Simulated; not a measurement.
# ZnSnAs2 (I-42d): a series of runs, part 2 of 2

The steps go on from the part before.

### 4 Band structure, PBEsol

Contents of input.yaml:

```yaml
crystal:
  lattice:
    - [-2.9255, 2.9255, 5.851]
    - [2.9255, -2.9255, 5.851]
    - [2.9255, 2.9255, -5.851]
  atoms:
    - { symbol: Sn, position: [0.25, 0.75, 0.5] }
    - { symbol: Sn, position: [0.5, 0.5, 0.0] }
    - { symbol: As, position: [0.112, 0.625, 0.987] }
    - { symbol: As, position: [0.875, 0.888, 0.513] }
    - { symbol: As, position: [0.638, 0.125, 0.013] }
    - { symbol: As, position: [0.375, 0.362, 0.487] }
    - { symbol: Zn, position: [0.75, 0.25, 0.5] }
    - { symbol: Zn, position: [0.0, 0.0, 0.0] }
kpoints:
  mp_grid: { grid: [7, 7, 7] }
  band_path:
    path:
      - [0.0, 0.0, 0.0]
      - [0.5, -0.5, 0.0]
      - [0.5, -0.5, 0.125]
      - [0.3125, -0.3125, 0.3125]
      - [0.0, 0.0, 0.0]
      - [0.5, 0.5, -0.5]
      - [0.6875, 0.3125, -0.3125]
      - [0.5, 0.0, 0.0]
    npoints: 6
scf:
  occupations: { method: fermi_dirac, width: 0.05 }
hamiltonian:
  xc: pbesol
  pseudopotentials: { kind: all_electron, lapw: { basis_error: 0.002 } }
output:
  forces: true
  stress: true
  eigenvalues: true
```

Potentials or basis: all-electron LAPW, scalar-relativistic.

Command:

```sh
$ dft run input.yaml --threads 4 --pin off --max-ram 12288MiB --backend cpu --events-out ev --progress --plain --runs-dir out
```

What it wrote:

```text
Warning: RAYON_NUM_THREADS=4 ignored (pool sized by the plan → 4); use --threads N
LAPW: plane waves up to 8.579 Å⁻¹, error target 2.0e-3 eV per atom; small_component_spin mean_spin; Zn in spheres of 1.260 Å, 20 of its electrons in bands, Dirac shells []; As in spheres of 1.230 Å, 23 of its electrons in bands, Dirac shells []; Sn in spheres of 1.309 Å, 22 of its electrons in bands, Dirac shells [] (how accurate: hamiltonian.pseudopotentials.lapw.basis_error, Limitations)
[... 71 lines left out ...]
  k-point 2: bands = ["-174.8966", "-174.8966", "-174.8966", "-174.8966", "-119.8702", "-119.8702", "-118.5028", "-118.5028", "-118.5028", "-118.5028", "-118.4661", "-118.4661", "-118.4661", "-118.4661", "-118.4026", "-118.4026", "-118.4026", "-118.4026", "-115.9047", "-115.9047", "-75.7092", "-75.7092", "-75.7092", "-75.7092", "-75.7061", "-75.7061", "-70.2316", "-70.2316", "-70.2248", "-70.2248", "-70.2248", "-70.2248", "-25.7573", "-25.7572", "-25.7570", "-25.7570", "-25.7542", "-25.7540", "-25.7538", "-25.7538", "-25.6963", "-25.6961", "-25.6960", "-25.6960", "-25.6739", "-25.6736", "-25.6734", "-25.6734", "-25.6614", "-25.6613", "-25.6612", "-25.6612", "-12.1028", "-12.1005", "-12.0946", "-12.0840", "-12.0768", "-12.0760", "-12.0375", "-12.0340", "-12.0321", "-12.0275", "-2.5895", "-1.4519", "-1.3116", "-1.0589", "1.9530", "2.4263", "2.6514", "2.6518", "2.7480", "2.7621", "2.7696", "2.7928", "2.7988", "2.8552", "2.9346", "3.2479", "4.4009", "5.6022", "6.1374", "6.5936", "6.8255", "7.1375", "7.7721", "7.9027", "8.1904", "9.2156", "11.2048", "11.2125", "12.0314", "12.3613", "13.0204", "13.2892", "13.5378", "13.7885", "14.3878", "14.4771", "15.4079", "15.5650", "16.5203", "16.7281", "16.7818", "17.1143", "17.1769", "17.3419"]
  k-point 39: bands = ["-174.8966", "-174.8966", "-174.8966", "-174.8966", "-119.8702", "-119.8702", "-118.5028", "-118.5028", "-118.5028", "-118.5028", "-118.4661", "-118.4661", "-118.4661", "-118.4661", "-118.4026", "-118.4026", "-118.4026", "-118.4026", "-115.9047", "-115.9047", "-75.7092", "-75.7092", "-75.7092", "-75.7092", "-75.7061", "-75.7061", "-70.2316", "-70.2316", "-70.2248", "-70.2248", "-70.2248", "-70.2248", "-25.7574", "-25.7574", "-25.7568", "-25.7568", "-25.7540", "-25.7540", "-25.7539", "-25.7538", "-25.6963", "-25.6963", "-25.6959", "-25.6959", "-25.6740", "-25.6740", "-25.6732", "-25.6732", "-25.6613", "-25.6613", "-25.6613", "-25.6612", "-12.1054", "-12.1046", "-12.0927", "-12.0923", "-12.0691", "-12.0677", "-12.0397", "-12.0394", "-12.0274", "-12.0271", "-2.2458", "-2.2275", "-1.1457", "-1.0063", "2.2335", "2.2447", "2.6707", "2.6794", "2.6890", "2.7243", "2.7806", "2.8149", "2.8162", "2.8383", "3.0769", "3.3436", "5.7004", "5.7136", "6.4464", "6.6228", "6.7695", "6.9989", "7.5693", "7.9894", "7.9914", "8.3046", "10.6926", "11.0747", "11.1335", "11.1463", "11.9554", "11.9908", "12.7211", "12.7723", "14.9115", "15.1389", "15.4611", "15.8079", "16.9316", "17.0968", "18.2810", "18.4647", "18.5607", "18.8096"]
```

Run time: 2.9 min. Hardware: 4 threads of Arm Neoverse V2, shared host; peak memory 1.7 GiB.

Results:

| Property | Result |
| --- | --- |
| Free energy | -679624.2634 eV |
| Pressure | 0.5 GPa |
| Largest force | 0.677 eV/Å |
| Band gap along the path | none (metal or under the smearing width) |

Forces in eV/Å, atoms in the order of the input:
```
Sn   0.000  0.000  0.000
Sn   0.000  0.000  0.000
As   0.000 -0.677  0.000
As   0.677  0.000  0.000
As   0.000  0.677  0.000
As  -0.677  0.000  0.000
Zn   0.000  0.000  0.000
Zn   0.000  0.000  0.000
```

Stress tensor (GPa, compression positive):
```
0.60 0.00 0.00
0.00 0.60 0.00
0.00 0.00 0.38
```

Levels at the corners of the path, in eV from the Fermi level:
| point | band 86 | band 87 | band 88 | band 89 | band 90 | band 91 |
| --- | --- | --- | --- | --- | --- | --- |
| Γ | -0.11 | -0.08 | -0.08 | -0.06 | 1.14 | 1.50 |
| X | -1.16 | -0.86 | -0.86 | 0.61 | 0.61 | 2.43 |
| Y | -1.30 | -1.16 | -1.16 | 1.01 | 1.01 | 3.10 |
| S | -1.97 | -1.20 | -0.97 | 1.34 | 2.03 | 2.23 |
| Γ | -0.11 | -0.08 | -0.08 | -0.06 | 1.14 | 1.50 |
| Z | -1.79 | -1.40 | -1.40 | 1.13 | 1.13 | 1.22 |
| S1 | -1.97 | -1.20 | -0.97 | 1.34 | 2.03 | 2.23 |
| N | -1.91 | -1.51 | -1.06 | 2.16 | 2.34 | 2.50 |

Caveat: spin-orbit coupling is left out, which moves the levels of the heavy elements.

### 5 Band structure, r2SCAN

Changes to input.yaml since step 4:

```diff
@@ -30,3 +30,3 @@
 hamiltonian:
-  xc: pbesol
+  xc: r2scan
   pseudopotentials: { kind: all_electron, lapw: { basis_error: 0.002 } }
```

Potentials or basis: all-electron LAPW, scalar-relativistic.

Command:

```sh
$ dft run input.yaml --threads 4 --pin off --max-ram 12288MiB --backend cpu --events-out ev --progress --plain --runs-dir out
```

What it wrote:

```text
Warning: RAYON_NUM_THREADS=4 ignored (pool sized by the plan → 4); use --threads N
LAPW: plane waves up to 8.577 Å⁻¹, error target 2.0e-3 eV per atom; small_component_spin mean_spin; Zn in spheres of 1.260 Å, 20 of its electrons in bands, Dirac shells []; As in spheres of 1.230 Å, 23 of its electrons in bands, Dirac shells []; Sn in spheres of 1.309 Å, 22 of its electrons in bands, Dirac shells [] (how accurate: hamiltonian.pseudopotentials.lapw.basis_error, Limitations)
[... 74 lines left out ...]
  k-point 2: bands = ["-180.6025", "-180.6025", "-180.6025", "-180.6025", "-123.7301", "-123.7301", "-122.1585", "-122.1585", "-122.1585", "-122.1585", "-122.1197", "-122.1197", "-122.1197", "-122.1197", "-122.0532", "-122.0532", "-122.0532", "-122.0532", "-120.4402", "-120.4402", "-78.4859", "-78.4859", "-78.4858", "-78.4858", "-78.4825", "-78.4824", "-72.9793", "-72.9793", "-72.9728", "-72.9728", "-72.9728", "-72.9728", "-26.5334", "-26.5333", "-26.5330", "-26.5330", "-26.5281", "-26.5278", "-26.5277", "-26.5276", "-26.4678", "-26.4675", "-26.4675", "-26.4675", "-26.4454", "-26.4451", "-26.4448", "-26.4448", "-26.4326", "-26.4325", "-26.4324", "-26.4324", "-12.9803", "-12.9784", "-12.9721", "-12.9601", "-12.9526", "-12.9516", "-12.9093", "-12.9056", "-12.9034", "-12.8986", "-3.1116", "-1.9259", "-1.7787", "-1.5171", "1.7042", "2.1817", "2.4020", "2.4048", "2.5124", "2.5252", "2.5323", "2.5577", "2.5662", "2.6200", "2.7035", "3.0419", "4.2317", "5.4242", "6.0590", "6.4618", "6.7148", "6.9740", "7.6335", "7.7888", "8.0820", "9.1093", "11.4520", "11.4650", "12.3367", "12.7563", "13.2854", "13.6017", "13.8110", "14.1359", "14.7401", "14.8346", "15.8000", "15.9549", "16.9695", "17.2111", "17.3194", "17.6012", "17.6658", "17.8536"]
  k-point 39: bands = ["-180.6025", "-180.6025", "-180.6025", "-180.6025", "-123.7301", "-123.7301", "-122.1585", "-122.1585", "-122.1585", "-122.1585", "-122.1197", "-122.1197", "-122.1197", "-122.1197", "-122.0532", "-122.0532", "-122.0532", "-122.0532", "-120.4402", "-120.4402", "-78.4859", "-78.4859", "-78.4858", "-78.4858", "-78.4824", "-78.4824", "-72.9793", "-72.9793", "-72.9728", "-72.9728", "-72.9728", "-72.9728", "-26.5335", "-26.5335", "-26.5328", "-26.5328", "-26.5279", "-26.5279", "-26.5277", "-26.5277", "-26.4678", "-26.4678", "-26.4674", "-26.4674", "-26.4455", "-26.4455", "-26.4446", "-26.4445", "-26.4325", "-26.4325", "-26.4324", "-26.4324", "-12.9834", "-12.9825", "-12.9696", "-12.9691", "-12.9445", "-12.9430", "-12.9116", "-12.9112", "-12.8984", "-12.8982", "-2.7520", "-2.7324", "-1.6059", "-1.4619", "1.9892", "1.9989", "2.4235", "2.4321", "2.4454", "2.4843", "2.5457", "2.5812", "2.5833", "2.6033", "2.8716", "3.1527", "5.5879", "5.6039", "6.2605", "6.4396", "6.6192", "6.8453", "7.4412", "7.8697", "7.8706", "8.1876", "10.9408", "11.3305", "11.3688", "11.3861", "12.2528", "12.2922", "13.0762", "13.1236", "15.2786", "15.5359", "15.8304", "16.2105", "17.4364", "17.6069", "18.8653", "19.0590", "19.1524", "19.4215"]
```

bands.tsv:

```text
[... 57 lines left out ...]
```

It took 2.9 min on 4 threads of Arm Neoverse V2, shared host; peak memory 1.9 GiB.

What came out:

```yaml
Free_energy: -680128.3548 eV
Pressure: 1.2 GPa
Largest_force: 0.600 eV/Å
Band_gap_on_the_k_mesh: 0.46 eV, direct
Band_gap_along_the_path: 0.46 eV, direct
```

Forces in eV/Å, atoms in the order of the input:
```
Sn   0.000  0.000  0.000
Sn   0.000  0.000  0.000
As   0.000 -0.600  0.000
As   0.600  0.000  0.000
As   0.000  0.600  0.000
As  -0.600  0.000  0.000
Zn   0.000  0.000  0.000
Zn   0.000  0.000  0.000
```

Levels at the corners of the path, in eV from the valence-band top:
| point | band 85 | band 86 | band 87 | band 88 | band 89 | band 90 | band 91 | band 92 |
| --- | --- | --- | --- | --- | --- | --- | --- | --- |
| Γ | -2.48 | -0.02 | -0.02 | 0.00 | 0.46 | 1.57 | 1.91 | 3.52 |
| X | -1.12 | -1.12 | -0.82 | -0.82 | 1.08 | 1.08 | 2.92 | 2.92 |
| Y | -1.25 | -1.25 | -1.11 | -1.11 | 1.45 | 1.45 | 3.57 | 3.57 |
| S | -2.22 | -1.93 | -1.15 | -0.93 | 1.74 | 2.46 | 2.66 | 3.28 |
| Γ | -2.48 | -0.02 | -0.02 | 0.00 | 0.46 | 1.57 | 1.91 | 3.52 |
| Z | -1.76 | -1.76 | -1.37 | -1.37 | 1.56 | 1.56 | 1.61 | 1.61 |
| S1 | -2.22 | -1.93 | -1.15 | -0.93 | 1.74 | 2.46 | 2.66 | 3.28 |
| N | -2.38 | -1.87 | -1.47 | -1.00 | 2.55 | 2.75 | 2.93 | 3.89 |

Caveat: spin-orbit coupling is left out, which moves the levels of the heavy elements.

### 6 Overview

```csv
level,cutoff (eV),pressure (GPa),largest force (eV/Å)
PBE,280,3.4,0.69
LDA,281,-1.3,0.68
PBEsol,280,0.5,0.68
r2SCAN,280,1.2,0.60
```

Alike in all rows: task band structure; potentials or basis all-electron LAPW, scalar-relativistic; no spin polarisation; cell as given; k mesh 7 × 7 × 7; smearing fermi-dirac 0.05 eV; basis error allowed 0.002 eV/atom.

The pressure there spans -1.3 GPa (LDA) to 3.4 GPa (PBE); a positive pressure means that this level wants a larger cell, a negative one a smaller.

Caveats: spin-orbit coupling is left out, which moves the levels of the heavy elements.

Compare energies only between runs with the same functional and basis.

### 7 Comparison with measurements

Step 2. Against the measured gap of ZnSnAs2, 0.745 eV (direct; 300 K; a printed reference work, data compilation, original work of 1971), the calculated 0.00 eV is off by -0.74 eV. Spin-orbit coupling on As, Sn is left out. The value is that of PBE, without temperature or zero-point motion. Semilocal functionals fall short of measured gaps as a rule.

Step 3. Against the measured gap of ZnSnAs2, 0.745 eV (direct; 300 K; a printed reference work, data compilation, original work of 1971), the calculated 0.00 eV is off by -0.74 eV. Spin-orbit coupling on As, Sn is left out. The value is that of LDA, without temperature or zero-point motion. Semilocal functionals fall short of measured gaps as a rule.

Step 4. Measured gap of ZnSnAs2: 0.745 eV (direct; 300 K; a printed reference work, data compilation, original work of 1971). This calculation gives 0.00 eV (-0.74 eV). Spin-orbit coupling on As, Sn is left out. The value is that of PBEsol, without temperature or zero-point motion. Semilocal functionals fall short of measured gaps as a rule.

Step 5. Against the measured gap of ZnSnAs2, 0.745 eV (direct; 300 K; a printed reference work, data compilation, original work of 1971), the calculated 0.46 eV is off by -0.28 eV. Spin-orbit coupling on As, Sn is left out. The value is that of r2SCAN, without temperature or zero-point motion.
